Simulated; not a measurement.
# ZrH2: the effect of functional

Crystal: ZrH2.

```
Zr H
1.0
     0.00000    2.40923    2.40923
     2.40923    0.00000    2.40923
     2.40923    2.40923    0.00000
Zr H
1 2
Direct
  0.00000 0.00000 0.00000
  0.25000 0.25000 0.25000
  0.75000 0.75000 0.75000
```

The cell is a database's computed one.

Alike in all runs:

| Item | Value |
| --- | --- |
| Program | unnamed code |
| Task | band structure |
| Potentials or basis | all-electron LAPW, scalar-relativistic |
| Basis error allowed | 0.002 eV/atom |
| k mesh | 10 × 10 × 10 |
| Occupations | fermi-dirac, width 0.05 eV |
| Spin | no spin polarisation |

Task: One run gave: pressure -4.6 GPa. Which functional did it use?
A. PBEsol
B. LDA
C. r2SCAN

Result: A.

```tsv
functional	cutoff	pressure (GPa)
PBEsol	225 eV (chosen from the basis error)	-4.6
LDA	223 eV (chosen from the basis error)	-7.0
r2SCAN	226 eV (chosen from the basis error)	-1.6
```

Timing: 3 timed runs behind this (inputs of 3 atoms) needed 3.1 to 4 s of wall time each, on 2 threads of Intel Xeon Platinum 8488C (Sapphire Rapids). The hosts were shared, so the times are rough. The program was a development build.
